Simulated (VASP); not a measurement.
Crystal: ScF3.

```
Sc F
1.0
     4.01245    0.00000    0.00000
     0.00000    4.01245    0.00000
     0.00000    0.00000    4.01245
Sc F
1 3
Direct
  0.00000 0.00000 0.00000
  0.00000 0.00000 0.50000
  0.00000 0.50000 0.00000
  0.50000 0.00000 0.00000
```

```yaml
Program: VASP 6.6.1
Task: relaxation of cell and atoms
Functional: PBE
Potentials_or_basis: VASP PAW PBE potentials, release 54 (Sc_sv, F)
Cutoff: 600 eV
k_mesh: 7 × 7 × 7
Occupations: fermi-dirac, width 0.05 eV
Spin: no spin polarisation
```

At the start: pressure 4.1 GPa; volume 16.15 Å³/atom.

How do energy, volume and symmetry change on relaxing?

Over 3 steps the energy falls by 8.6 meV/atom and the volume is 16.84 Å³/atom (+4.3 %); space group Pm-3m (No. 221, to 0.05 Å).

Step by step:
```
step  energy change (eV)  largest force (eV/Å)  pressure (GPa)  volume (Å³)
   1              0.0000                0.0000            4.10        64.60
   2             -0.0288                0.0000           -1.47        68.54
   3             -0.0342                0.0000           -0.03        67.37
```

Final structure:
```
Sc F
1.0
     4.06907    0.00000    0.00000
     0.00000    4.06907    0.00000
     0.00000    0.00000    4.06907
Sc F
1 3
Direct
  0.00000 0.00000 0.00000
  0.00000 0.00000 0.50000
  0.00000 0.50000 0.00000
  0.50000 0.00000 0.00000
```

Timing: the PBE cell relaxation behind this (4 atoms in its input) took 28 s (wall time) on one MPI rank of Intel Xeon 6975P-C (Granite Rapids). Launch command: `mpirun -np 1 vasp_std > vasp.out`. The host was shared, so the time is rough.
